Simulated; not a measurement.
Runs of the program on PtS. Symmetry: P4_2/mmc, No. 131, tetragonal system. The conventional cell has a = 3.494 Å, b = 3.494 Å, c = 6.116 Å, α = 90.00°, β = 90.00°, γ = 90.00°. Around Pt (site symmetry mmm) lie 4 S at 2.32 Å. S (site symmetry -4m2) is surrounded by 4 Pt at 2.32 Å. The cell comes from a database or a generator and needn't be the stable form of this composition.

| task | level | cutoff (eV) | gap on the mesh (eV) | pressure (GPa) | V0 of scaled cells (Å³/atom) | B0 (GPa) |
| --- | --- | --- | --- | --- | --- | --- |
| band structure | PBEsol | 281 | 0.45 | -3.0 | - | - |
| band structure | LDA | 281 | (c) | (a) | - | - |
| equation of state | PBEsol | - | - | - | 18.31 | (b) |
| equation of state | LDA | - | - | - | 17.97 | 170 |

Alike in all rows: potentials or basis all-electron LAPW, scalar-relativistic; no spin polarisation; cell as given; k mesh 8 × 8 × 5; smearing fermi-dirac 0.05 eV; basis error allowed 0.002 eV/atom.

Problem. Fill in the values left out.

Solution. (a) -5.9; (b) 160; (c) 0.41.

Caveats: spin-orbit coupling is left out, which moves the levels of the heavy elements (some runs); the cell was scaled at fixed shape and fractional positions, which overstates the stiffness of a crystal with free parameters, most of all of layers and chains (some runs).

A k mesh can miss the band edges, and the runs leave out spin-orbit coupling on Pt.

Not every run made on this cell is shown here.

Wall-clock times with 4 atoms in the input: LDA band structure, 40 s; PBEsol band structure, 41 s; LDA equation of state, 3.1 min; PBEsol equation of state, 3.1 min. They ran on 2 threads of Arm Neoverse V2. Each time covers all that its run computed. The hosts were shared, so the times are rough. The program was a development build.
